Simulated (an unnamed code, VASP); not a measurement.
# Cross-check of SiO2 between VASP and the unnamed code

Aim: how closely do two programs agree when they are given the same cell, functional and k mesh? The cell is taken from a series of runs on this material, whose earlier steps may have relaxed, scaled, displaced or heated it; both programs get it as it stands.

Calculated with the unnamed code; plane waves, with VASP 6.6.1 beside it; PBEsol.

### Step 1. The starting structure

Symmetry: I-43m, No. 217, cubic system. Conventional cell: a = 8.917 Å, b = 8.917 Å, c = 8.917 Å, α = 90.00°, β = 90.00°, γ = 90.00°. Nearest to Si lie 4 O at 1.62 Å. O has 2 Si at 1.62 Å nearest. Farther neighbours and most contacts between anions are not listed.

### Step 2. VASP: single point, PBEsol

With cell and atoms fixed, the geometry can't cause a difference; cores, projectors, grids and the points listed under the comparison can.

Lines of VASP's logs that name or quote its potential files are left out.

The input, INCAR:

```
SYSTEM = SiO2
PREC = Accurate
ENCUT = 520
EDIFF = 1E-06
NELM = 120
ISMEAR = 0
SIGMA = 0.01
LREAL = .FALSE.
ALGO = Normal
GGA = PS
NBANDS = 66
LORBIT = 11
LWAVE = .FALSE.
LCHARG = .FALSE.
ISIF = 2
LASPH = .TRUE.
GGA_COMPAT = .FALSE.
EFERMI = MIDGAP
KPAR = 4
```

The input, POSCAR:

```
SiO2
1.0
   -4.4584913300      4.4584913300      4.4584913300
    4.4584913300     -4.4584913300      4.4584913300
    4.4584913300      4.4584913300     -4.4584913300
Si O
6 12
Direct
    0.7500000000      0.2500000000      0.5000000000
    0.5000000000      0.2500000000      0.7500000000
    0.2500000000      0.5000000000      0.7500000000
    0.2500000000      0.7500000000      0.5000000000
    0.7500000000      0.5000000000      0.2500000000
    0.5000000000      0.7500000000      0.2500000000
    0.3264317829      0.7066965759      0.3264317829
    0.7066965759      0.3264317829      0.3264317829
    0.3264317829      0.3264317829      0.7066965759
    0.3802647930      0.0000000000      0.6735682171
    0.0000000000      0.3802647930      0.6735682171
    0.6197352070      0.6197352070      0.2933034241
    0.6197352070      0.2933034241      0.6197352070
    0.0000000000      0.6735682171      0.3802647930
    0.3802647930      0.6735682171      0.0000000000
    0.6735682171      0.0000000000      0.3802647930
    0.2933034241      0.6197352070      0.6197352070
    0.6735682171      0.3802647930      0.0000000000
```

The input, KPOINTS:

```
Automatic mesh
0
Gamma
3 3 3
0 0 0
```

The projector-augmented-wave data sets are Si and O (PBE family, release 64).

The run is started by

```console
mpirun -np 4 vasp_std
```

Numbers of over 12 decimals in the logs are rounded to 6 here.

The log of the run:

```text
[banner, memory and clock lines left out]
running    4 mpi-ranks, on    1 nodes
 distrk:  each k-point on    1 cores,    4 groups
 distr:  one band on    1 cores,    1 groups

 POSCAR found type information on POSCAR SiO
 POSCAR found :  2 types and      18 ions
|                                                                             |
|               ----> ADVICE to this user running VASP <----                  |
|                                                                             |
|     You have a (more or less) 'large supercell' and for larger cells it     |
|     might be more efficient to use real-space projection operators.         |
|     Therefore, try LREAL= Auto in the INCAR file.                           |
|     Mind: For very accurate calculation, you might also keep the            |
|     reciprocal projection scheme (i.e. LREAL=.FALSE.).                      |
|                                                                             |

|                                                                             |
|               ----> ADVICE to this user running VASP <----                  |
|                                                                             |
|     You enforced a specific xc type in the INCAR file but a different       |
|     [... a line on the potential file left out ...]
|     I HOPE YOU KNOW WHAT YOU ARE DOING!                                     |
|                                                                             |

 LDA part: xc-table for (Slater+PW92), standard interpolation
 POSCAR, INCAR and KPOINTS ok, starting setup
 FFT: planning ... GRIDC
 FFT: planning ... GRID_SOFT
 FFT: planning ... GRID
 WAVECAR not read
 entering main loop
       N       E                     dE             d eps       ncg     rms          rms(c)
DAV:   1     0.714104646555E+03    0.71410E+03   -0.46445E+04   536   0.127E+03
DAV:   2    -0.902224647425E+02   -0.80433E+03   -0.77467E+03   684   0.309E+02
DAV:   3    -0.165064615847E+03   -0.74842E+02   -0.74441E+02   648   0.101E+02
DAV:   4    -0.166402931901E+03   -0.13383E+01   -0.13340E+01   664   0.148E+01
DAV:   5    -0.166433855208E+03   -0.30923E-01   -0.30896E-01   640   0.214E+00    0.352E+01
DAV:   6    -0.148288005661E+03    0.18146E+02   -0.70011E+01   640   0.307E+01    0.170E+01
DAV:   7    -0.148096025889E+03    0.19198E+00   -0.22039E+00   656   0.474E+00    0.623E+00
DAV:   8    -0.147979736576E+03    0.11629E+00   -0.11809E-01   648   0.170E+00    0.222E+00
DAV:   9    -0.147964862734E+03    0.14874E-01   -0.55524E-02   632   0.107E+00    0.530E-01
DAV:  10    -0.147982796033E+03   -0.17933E-01   -0.16342E-02   588   0.427E-01    0.286E-01
DAV:  11    -0.147985378342E+03   -0.25823E-02   -0.10079E-02   604   0.396E-01    0.163E-01
DAV:  12    -0.147987270166E+03   -0.18918E-02   -0.15706E-03   588   0.166E-01    0.214E-02
DAV:  13    -0.147987375354E+03   -0.10519E-03   -0.36684E-05   632   0.272E-02    0.204E-02
DAV:  14    -0.147987372769E+03    0.25854E-05   -0.23645E-05   568   0.182E-02    0.335E-03
DAV:  15    -0.147987377283E+03   -0.45143E-05   -0.77836E-07   440   0.370E-03    0.995E-04
DAV:  16    -0.147987378019E+03   -0.73645E-06   -0.13617E-07   416   0.132E-03
   1 F= -.14798738E+03 E0= -.14798738E+03  d E =0.000000E+00
```

OUTCAR, selected parts (step 2):

```text
ion  position               nearest neighbor table
   1  0.750  0.250  0.500-  11 1.62  16 1.62   8 1.62  13 1.62
   2  0.500  0.250  0.750-  10 1.62  18 1.62   9 1.62  13 1.62
   3  0.250  0.500  0.750-  11 1.62  15 1.62   9 1.62  17 1.62
   4  0.250  0.750  0.500-  10 1.62  14 1.62   7 1.62  17 1.62
   5  0.750  0.500  0.250-  14 1.62  18 1.62   8 1.62  12 1.62
   6  0.500  0.750  0.250-  15 1.62  16 1.62   7 1.62  12 1.62
   7  0.326  0.707  0.326-   4 1.62   6 1.62
   8  0.707  0.326  0.326-   1 1.62   5 1.62
   9  0.326  0.326  0.707-   2 1.62   3 1.62
  10  0.380  0.000  0.674-   2 1.62   4 1.62
  11  0.000  0.380  0.674-   1 1.62   3 1.62
  12  0.620  0.620  0.293-   5 1.62   6 1.62
  13  0.620  0.293  0.620-   1 1.62   2 1.62
  14  0.000  0.674  0.380-   4 1.62   5 1.62
  15  0.380  0.674  0.000-   3 1.62   6 1.62
  16  0.674  0.000  0.380-   1 1.62   6 1.62
  17  0.293  0.620  0.620-   3 1.62   4 1.62
  18  0.674  0.380  0.000-   2 1.62   5 1.62

  LATTYP: Found a body centered cubic cell.
 ALAT       =     8.9169826600

 Subroutine GETGRP returns: Found 24 space group operations
 (whereof 24 operations were pure point group operations)

The static configuration has the point symmetry T_d .

 Found      4 irreducible k-points:

   k-points           NKPTS =      4   k-points in BZ     NKDIM =      4   number of bands    NBANDS=     66

   dimension x,y,z NGX =    60 NGY =   60 NGZ =   60
   dimension x,y,z NGXF=   120 NGYF=  120 NGZF=  120

   ENCUT  =  520.0 eV  38.22 Ry    6.18 a.u.  14.36 14.36 14.36*2*pi/ulx,y,z

   NELECT =      96.0000    total number of electrons

 k-points in reciprocal lattice and weights: Automatic mesh
   0.00000000  0.00000000  0.00000000       0.037
   0.33333333  0.00000000  0.00000000       0.444
   0.33333333  0.33333333  0.00000000       0.296
  -0.33333333  0.33333333  0.33333333       0.222

 average (electrostatic) potential at core
       1 -89.4066       2 -89.4066       3 -89.4066       4 -89.4066       5 -89.4066
       6 -89.4066       7 -75.4587       8 -75.4587       9 -75.4587      10 -75.4587
      11 -75.4587      12 -75.4587      13 -75.4587      14 -75.4587      15 -75.4587
      16 -75.4587      17 -75.4587      18 -75.4587

 E-fermi :   0.7750

 k-point     1 :       0.0000    0.0000    0.0000
  band No.  band energies     occupation
    ...
     44      -2.7994      2.00000
     45      -2.3636      2.00000
     46      -2.3636      2.00000
     47      -2.3636      2.00000
     48      -2.0829      2.00000
     49       3.6245      0.00000
     50       6.5299      0.00000
     51       6.5299      0.00000
     52       6.5299      0.00000
     53       6.7117      0.00000
    ...

 k-point     2 :       0.3333    0.0000    0.0000
  band No.  band energies     occupation
    ...
     44      -2.7162      2.00000
     45      -2.3931      2.00000
     46      -2.3873      2.00000
     47      -2.3393      2.00000
     48      -2.0835      2.00000
     49       4.2439      0.00000
     50       5.6775      0.00000
     51       6.4358      0.00000
     52       6.6012      0.00000
     53       6.6883      0.00000
    ...

 k-point     3 :       0.3333    0.3333    0.0000
  band No.  band energies     occupation
    ...
     44      -2.5819      2.00000
     45      -2.5819      2.00000
     46      -2.3126      2.00000
     47      -2.3126      2.00000
     48      -2.1044      2.00000
     49       5.1885      0.00000
     50       5.1885      0.00000
     51       5.4594      0.00000
     52       6.5109      0.00000
     53       7.0358      0.00000
    ...

  Total       -0.8158540     -0.8158540     -0.8158540      0.0000000      0.0000000     -0.0000000
  in kB       -3.6872218     -3.6872218     -3.6872218      0.0000000      0.0000000     -0.0000000
  external PRESSURE =      -3.6872218 kB  Pullay stress =       0.0000000 kB

  energy-cutoff  :      520.00
  volume of cell :      354.51
      direct lattice vectors                 reciprocal lattice vectors
    -4.458491330  4.458491330  4.458491330     0.000000000  0.112145558  0.112145558
     4.458491330 -4.458491330  4.458491330     0.112145558  0.000000000  0.112145558
     4.458491330  4.458491330 -4.458491330     0.112145558  0.112145558  0.000000000

 POSITION                                       TOTAL-FORCE (eV/Angst)
 -----------------------------------------------------------------------------------
      0.00000      4.45849      2.22925         0.000000     -0.000000     -0.000000
      2.22925      4.45849      0.00000         0.000000     -0.000000     -0.000000
      4.45849      2.22925      0.00000         0.000000     -0.000000     -0.000000
      4.45849      0.00000      2.22925         0.000000     -0.000000     -0.000000
      0.00000      2.22925      4.45849         0.000000     -0.000000     -0.000000
      2.22925      0.00000      4.45849         0.000000     -0.000000     -0.000000
      3.15080     -0.24001      3.15080        -0.005731     -0.007330     -0.005731
     -0.24001      3.15080      3.15080        -0.007330     -0.005731     -0.005731
      3.15080      3.15080     -0.24001        -0.005731     -0.005731     -0.007330
      1.30769      4.69851     -1.30769         0.005731      0.007330     -0.005731
      4.69851      1.30769     -1.30769         0.007330      0.005731     -0.005731
      1.30769      1.30769      4.21848         0.005731      0.005731     -0.007330
      1.30769      4.21848      1.30769         0.005731     -0.007330      0.005731
      4.69851     -1.30769      1.30769         0.007330     -0.005731      0.005731
      1.30769     -1.30769      4.69851         0.005731     -0.005731      0.007330
     -1.30769      4.69851      1.30769        -0.005731      0.007330      0.005731
      4.21848      1.30769      1.30769        -0.007330      0.005731      0.005731
     -1.30769      1.30769      4.69851        -0.005731      0.005731      0.007330
 -----------------------------------------------------------------------------------
    total drift:                                0.000002      0.000002      0.000002

  FREE ENERGIE OF THE ION-ELECTRON SYSTEM (eV)
  ---------------------------------------------------
  free  energy   TOTEN  =      -147.9873780194 eV

  energy  without entropy=     -147.9873780194  energy(sigma->0) =     -147.98737802

 total charge
# of ion       s       p       d       tot
------------------------------------------
    1        0.640   0.996   0.000   1.636
    2        0.640   0.996   0.000   1.636
    3        0.640   0.996   0.000   1.636
    4        0.640   0.996   0.000   1.636
    5        0.640   0.996   0.000   1.636
    6        0.640   0.996   0.000   1.636
    7        1.541   3.689   0.000   5.230
    8        1.541   3.689   0.000   5.230
    9        1.541   3.689   0.000   5.230
   10        1.541   3.689   0.000   5.230
   11        1.541   3.689   0.000   5.230
   12        1.541   3.689   0.000   5.230
   13        1.541   3.689   0.000   5.230
   14        1.541   3.689   0.000   5.230
   15        1.541   3.689   0.000   5.230
   16        1.541   3.689   0.000   5.230
   17        1.541   3.689   0.000   5.230
   18        1.541   3.689   0.000   5.230
--------------------------------------------------
tot         22.332  50.242   0.000  72.574

[... 1 further part left out ...]
```

The run ends at a pressure of -0.37 GPa, with forces up to 0.011 eV/Å.

(Continued in part 2 of 2.)

[Lines on the potential files, build, host, timing and source positions are cut from VASP's logs without a mark.]

[Logs are printed without paths, hosts, clocks, repeated set-up lines and the standing remarks that a program may print on its own settings, such as how far it seeks lower states.]

[Hosts, paths, dates, database ids (printed as entryN), source tags and the programs' standing remarks are cut or masked in the printed files.]

[VASP runs that did not converge can be left out without a line of their own.]
